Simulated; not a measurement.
A crystal relaxed with r2SCAN has space group P3m1 (No. 156) and a = 3.965 Å, c = 6.577 Å.

```csv
atom,site,x,y,z
Xx,1a,0.0000,0.0000,0.9999
Cd,1b,0.3333,0.6667,0.5067
S,1b,0.3333,0.6667,0.8919
S,1a,0.0000,0.0000,0.3535
```

r2SCAN gives a direct gap of 1.88 eV at Γ. The HSE06 gap is direct at Γ: 2.49 eV. With PBE the gap is 1.39 eV and direct, at Γ. Meshes: r2SCAN 12×12×4, HSE06 6×6×4, PBE 12×12×4. r2SCAN's ε∞ is 5.4 along x and y, 5.6 along z.

Task: Which element is Xx?
A. Hg
B. Mg
C. Zn

Result: C. Xx is Zn: ZnCdS₂ (P3m1) from a database structure. Zn has 4 S at 2.33–2.40 Å; Cd has 4 S at 2.50–2.53 Å; S has 3 Zn at 2.40 Å and 1 Cd at 2.53 Å; S has 1 Zn at 2.33 Å and 3 Cd at 2.50 Å.

The values are computed, spin-unpolarised, and not measurements.

Spin-orbit coupling is left out.

The meshes of the hybrids are coarse, so their gaps aren't converged to the digits shown.

Time and hardware: 8 timed runs behind this (inputs of 4 atoms) took 7.9 s to 4.5 min of wall time each (median 29 s), on 2 threads of Arm Neoverse V2. The hosts were shared, and the program was a development build.
